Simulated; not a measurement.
# Ta on a Sn site in SnO2, calculated

All numbers are calculated (PBEsol, collinear spin where a state has unpaired electrons to hold, no spin-orbit coupling; PAW set soft_2, 420 eV, k-mesh 3×3×3), not measured.

The relaxed host crystal (Kohn–Sham gap 0.92 eV over the whole zone):

```
Sn O
1.0
     4.76844    0.00000    0.00000
     0.00000    4.76844    0.00000
     0.00000    0.00000    3.21240
Sn O
2 4
Direct
  0.50000 0.50000 0.50000
  0.00000 0.00000 0.00000
  0.19375 0.80625 0.50000
  0.80625 0.19375 0.50000
  0.30625 0.30625 0.00000
  0.69375 0.69375 0.00000
```

Supercell of 24 atoms, rows of the matrix [[-1,1,0],[-1,-1,0],[1,0,2]] times the cell vectors; Ta on a Sn site at (0.500, 0.500, 0.500) in fractions of the cell above. Atoms are relaxed at the host's cell; charged cells sit in a uniform background. The cell loses 1 of its 8 Sn, so this is a heavily doped crystal.

The defect was relaxed in the charges +1, 0. Distances from the Ta atom (Å), by shell of the perfect crystal:

| shell | perfect crystal | state A | state B |
| --- | --- | --- | --- |
| 6 O | 2.07 | 2.00 (2.00 to 2.02) | 2.00 (1.99 to 2.02) |

| state | moment of the cell (μB) | moment on Ta (μB) | gap of the cell on the mesh (eV) | carriers |
| --- | --- | --- | --- | --- |
| A | 0.00 | 0.00 | 1.34 | none in the bands |
| B | 0.00 | 0.00 | 0.00 | in a band of the host or near its edge |

On this mesh the host's own supercell has a gap of 0.92 eV.

Which state has which charge?

A has charge +1; B has charge 0.

At charge 0 a carrier lies in a band of the host or at its edge (levels aligned by the semicore states), so it isn't shown to be bound to the defect (semilocal functionals spread carriers too far and can miss a bound one), and no level is taken from that state.

No formation energy is given for the neutral state, since the neutral cell holds a carrier in a band.

No transition between neighbouring charges can be given. At the conduction band bottom the charges +1 and 0 tie once band filling is counted. Lowest charge for a Fermi level at the valence band top: +1, at mid gap: +1 (among the charges +1, 0). With the Fermi level at the valence band top the state +1 costs -5.23 eV, and -4.77 eV with the Fermi level at mid gap, which lies 0.46 eV above the valence band top; atoms are taken from and to the elements' standard states, where compounds of them would form first, so a negative cost isn't reached.

Relaxed cell at charge +1:

```
SnO2 Ta_Sn charge 1
1.0
    -4.7684    4.7684    0.0000
    -4.7684   -4.7684    0.0000
     4.7684    0.0000    6.4248
Ta Sn O
1 7 16
Direct
  0.6250 0.1250 0.2500
  0.8764 0.3764 0.7527
  0.1250 0.6250 0.2500
  0.3736 0.8736 0.7473
  0.5007 0.5007 0.0014
  0.7493 0.7493 0.4986
  0.9997 0.9997 0.9993
  0.2503 0.2503 0.5007
  0.9245 0.1250 0.2500
  0.1811 0.3755 0.7509
  0.4311 0.6250 0.2500
  0.6802 0.8745 0.7491
  0.3255 0.1250 0.2500
  0.5698 0.3755 0.7509
  0.8189 0.6250 0.2500
  0.0689 0.8745 0.7491
  0.5056 0.1947 0.0111
  0.7444 0.4335 0.4889
  0.0003 0.6955 0.0005
  0.2497 0.9449 0.4995
  0.5056 0.8165 0.0111
  0.7444 0.0553 0.4889
  0.0003 0.3051 0.0005
  0.2497 0.5545 0.4995
```

Caveats: at charge 0: net starting moment lost, the odd electron ends without a moment, so a state with one unpaired electron may lie lower; semilocal functionals make gaps too small, which shifts levels too; small supercell, so energies and levels can be off by tenths of an eV; the atoms kept the symmetry of the start, so a distorted state could lie lower.

Run times: 6 of the runs behind this took 2.1 to 41 s of wall time each (median 7.9 s), on 8 threads of Arm Neoverse V1. Of these: PBEsol single point (24 atoms), 2.1 s; PBEsol cell relaxation (6 atoms), 5 s; PBEsol relaxation (2 runs, 24 atoms), 11 to 41 s each; PBEsol phonon run, 27 s. Launch command: `dft run input.yaml --threads 8 --pin off --max-ram 16384MiB --backend cpu --events-out ev --progress --plain --runs-dir out`. This isn't a like-for-like benchmark. The machines were shared, so the times are rough. The program was a development build.
